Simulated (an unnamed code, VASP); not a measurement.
# CoO: VASP beside the unnamed code, part 3 of 3

Aim: how closely do two programs agree when they are given the same cell, functional and k mesh? The cell is taken from a series of runs on this material, whose earlier steps may have relaxed, scaled, displaced or heated it; both programs get it as it stands.

VASP 6.6.1 and the unnamed code.

So far. Step 6 (unnamed code: single point, PBE, DFT+U, pair 2): The run ends at a pressure of 10.67 GPa. Step 7 (VASP: single point, PBE, DFT+U, pair 2): The run ends at a pressure of 0.38 GPa.

### 9. The unnamed code: single point, PBE, DFT+U, pair 3

Level of this step: the unnamed code beside VASP: Kohn-Sham DFT, plane waves, PBE, DFT+U (unnamed code).

A single point takes one fixed geometry, so differences don't come from the geometry; what else differs is listed under the comparison. The cell compared in this pair holds 20.13 Å³, against 19.17 Å³ for the pair before.

The cell is taken from a series of runs on this material, whose earlier steps may have relaxed, scaled, displaced or heated it; both programs get it as it stands.

Input file input.yaml:

```yaml
crystal:
  lattice:
    - [-1.53272571, 1.53272571, 2.14179872]
    - [1.53272571, -1.53272571, 2.14179872]
    - [1.53272571, 1.53272571, -2.14179872]
  atoms:
    - { symbol: Co, position: [0.0, 0.0, 0.0], spin: 3.0 }
    - { symbol: O, position: [0.5, 0.5, 0.0] }
magnetization:
  spin_polarized: true
kpoints:
  mp_grid: { grid: [7, 7, 7] }
hamiltonian:
  xc: pbe
  hubbard: { sites: [{ species: Co, l: d, u_eff: 3.5 }] }
scf:
  occupations: { method: fermi_dirac, width: 0.05 }
  max_iter: 120
  convergence: { dr2_threshold: 1.0e-08 }
basis:
  ecutwfc: 420.0
output:
  stress: true
```

Command:

```bash
> dft run input.yaml --threads 1 --pin off --max-ram 2560MiB --backend cpu --events-out ev --progress --plain --runs-dir out
```

Numbers of over 12 decimals in the logs are rounded to 6 here.

What it wrote:

```text
[...]
Crystal: 2 atoms, lattice volume = 20.126 Å³
Basis set: ecut = 420 eV, 403 PW (Γ)
Bands: 17, of which v1, the nominal top of the filled ones, is band 12 counted from 1 (11 counted from 0)
Symmetry: 16 space group operations
[...]
k-points: 40 of 343
[...]
k-point 1 ↑: bands = [... 8 lower, 8.3623, 8.4212, 10.3492, 10.4951, 10.6264, 15.6621, 27.1161, 28.7835, ... 1 higher]
  k-point 2 ↑: bands = [... 8 lower, 8.2364, 8.4774, 10.0500, 10.2373, 10.4902, 18.1875, 24.1316, 25.3604, ... 1 higher]
  k-point 99 ↓: bands = [... 8 lower, 11.3428, 11.5536, 14.9416, 16.1308, 16.5181, 19.6004, 22.7240, 25.4881, ... 1 higher]
Occupation matrices written to <dir>
[key lines of the parts left out:]
SCF converged after 2 iterations
Magnetization: 3.0000 μB (13.0000 up, 10.0000 down)
Free energy (F): -5691.387466 eV
Fermi energy:    13.274589 eV
P = ⅓ Tr σ = 1.2063 GPa (12.063 kbar)
```

The job ended after 59 s (1 thread of Arm Neoverse V1, shared host; peak memory 0.61 GiB).

The run ends at a pressure of 1.21 GPa.

### 10. VASP: single point, PBE, DFT+U, pair 3

The same cell, functional, mesh and smearing now go to VASP, with its own data sets.

Input file INCAR:

```
SYSTEM = CoO
PREC = Accurate
ENCUT = 600
EDIFF = 1E-06
NELM = 200
ISMEAR = -1
SIGMA = 0.05
LREAL = .FALSE.
ALGO = Normal
GGA = PE
NBANDS = 16
ISPIN = 2
MAGMOM = 2.61 0.22
LDAU = .TRUE.
LDAUTYPE = 2
LDAUL = 2 -1
LDAUU = 3.5 0
LDAUJ = 0 0
LDAUPRINT = 1
LASPH = .TRUE.
LMAXMIX = 4
LORBIT = 11
LWAVE = .FALSE.
LCHARG = .FALSE.
ISIF = 2
GGA_COMPAT = .FALSE.
KPAR = 2
```

Input file POSCAR:

```
CoO
1.0
   -1.5327257100      1.5327257100      2.1417987200
    1.5327257100     -1.5327257100      2.1417987200
    1.5327257100      1.5327257100     -2.1417987200
Co O
1 1
Direct
    0.0000000000      0.0000000000      0.0000000000
    0.5000000000      0.5000000000      0.0000000000
```

Input file KPOINTS:

```
Automatic mesh
0
Gamma
7 7 7
0 0 0
```

The projector-augmented-wave data sets are Co and O (PBE family, release 64).

Command:

```bash
> mpirun -np 2 vasp_std
```

What it wrote:

```text
[... set-up lines as in an earlier step ...]
 entering main loop
       N       E                     dE             d eps       ncg     rms          rms(c)
DAV:   1     0.841709034521E+02    0.84171E+02   -0.74229E+03  2608   0.119E+03
DAV:   2    -0.815778517433E+01   -0.92329E+02   -0.79005E+02  2848   0.246E+02
DAV:   3    -0.130714900577E+02   -0.49137E+01   -0.48628E+01  3080   0.625E+01
DAV:   4    -0.131211910323E+02   -0.49701E-01   -0.49689E-01  3280   0.603E+00
[...]
DAV:  15    -0.114036952973E+02   -0.96039E-05   -0.15038E-05  3312   0.628E-02    0.145E-02
DAV:  16    -0.114036965699E+02   -0.12726E-05   -0.46709E-06  3224   0.554E-02    0.757E-03
DAV:  17    -0.114036971191E+02   -0.54923E-06   -0.19370E-06  2464   0.185E-02
   1 F= -.11403697E+02 E0= -.11393772E+02  d E =-.198509E-01  mag=     3.0000
```

Parts of OUTCAR (step 10):

```text
  Total       -0.6609998     -0.6609998     -1.6339306      0.0000000     -0.0000000      0.0000000
  in kB      -52.6192170    -52.6192170   -130.0698523      0.0000000     -0.0000000      0.0000000
  external PRESSURE =     -78.4360954 kB  Pullay stress =       0.0000000 kB

 POSITION                                       TOTAL-FORCE (eV/Angst)
 -----------------------------------------------------------------------------------
      0.00000      0.00000      0.00000        -0.000000     -0.000000      0.000000
      0.00000      0.00000      2.14180         0.000000      0.000000     -0.000000
 -----------------------------------------------------------------------------------
    total drift:                               -0.000000      0.000000     -0.000000

  FREE ENERGIE OF THE ION-ELECTRON SYSTEM (eV)
  ---------------------------------------------------
  free  energy   TOTEN  =       -11.4036971191 eV

  energy  without entropy=      -11.3838462676  energy(sigma->0) =      -11.39377169

 magnetization (x)
# of ion       s       p       d       tot
------------------------------------------
    1        0.020   0.017   2.717   2.754
    2        0.022   0.209   0.000   0.230
--------------------------------------------------
tot          0.042   0.226   2.717   2.985

[... 1 part as in an earlier step ...]

[... 2 further parts left out ...]
[key lines of the parts left out:]
E-fermi :   7.1710
```

The run ends at a pressure of -7.84 GPa.

### 11. Differences

What differs besides the data sets and the points named for the pairs above, as far as they apply: the data sets hold 23 valence electrons in the unnamed code (on its default PAW (the set named soft_2) files) and 15 in VASP. Total energies have different zeros and are not compared.

The two programs side by side:

```csv
quantity,unnamed code,VASP,difference
pressure (GPa),1.21,-7.84,+9.05
total moment (μB),3.00,3.00,0.00
moment on Co1 (μB),2.61,2.75,-0.14
moment on O2 (μB),0.22,0.23,-0.01
```

### 12. Outcome

| Property | Result |
| --- | --- |
| difference in total moment (single point, PBE, DFT+U, pair 1) | -3.0e-4 μB |
| difference in pressure (single point, PBE, DFT+U, pair 1) | 10 GPa |
| difference in total moment (single point, PBE, DFT+U, pair 2) | -3.0e-4 μB |
| difference in pressure (single point, PBE, DFT+U, pair 2) | 10 GPa |
| difference in total moment (single point, PBE, DFT+U, pair 3) | 0 μB |
| difference in pressure (single point, PBE, DFT+U, pair 3) | 9.0 GPa |

In words: The difference in pressure is 10 GPa (single point, PBE, DFT+U, pair 2). The data sets hold unlike numbers of valence electrons (23 in the unnamed code and 15 in VASP), so part of the differences may come from the potentials. By the marks of this series, far apart in the single point, PBE, DFT+U, pair 1 pair: the difference in pressure, 10 GPa. Single point, PBE, DFT+U, pair 1, VASP with the data sets Co_sv and O: the difference in total moment goes from -3.0e-4 to 0 μB. By the marks of this series, far apart in the single point, PBE, DFT+U, pair 2 pair: the difference in pressure, 10 GPa. What causes the difference of the single point, PBE, DFT+U, pair 2 pair stays open here. By the marks of this series, far apart in the single point, PBE, DFT+U, pair 3 pair: the difference in pressure, 9.0 GPa. 5 further pairs of this series are not shown here. How closely two codes agree says nothing of how well the functional describes the real material.

[Lines on the potential files, build, host, timing and source positions are cut from VASP's logs without a mark.]

[Logs are printed without paths, hosts, clocks, repeated set-up lines and the standing remarks that a program may print on its own settings, such as how far it seeks lower states.]

[Hosts, paths, dates, database ids (printed as entryN), source tags and the programs' standing remarks are cut or masked in the printed files.]

[VASP runs that did not converge can be left out without a line of their own.]
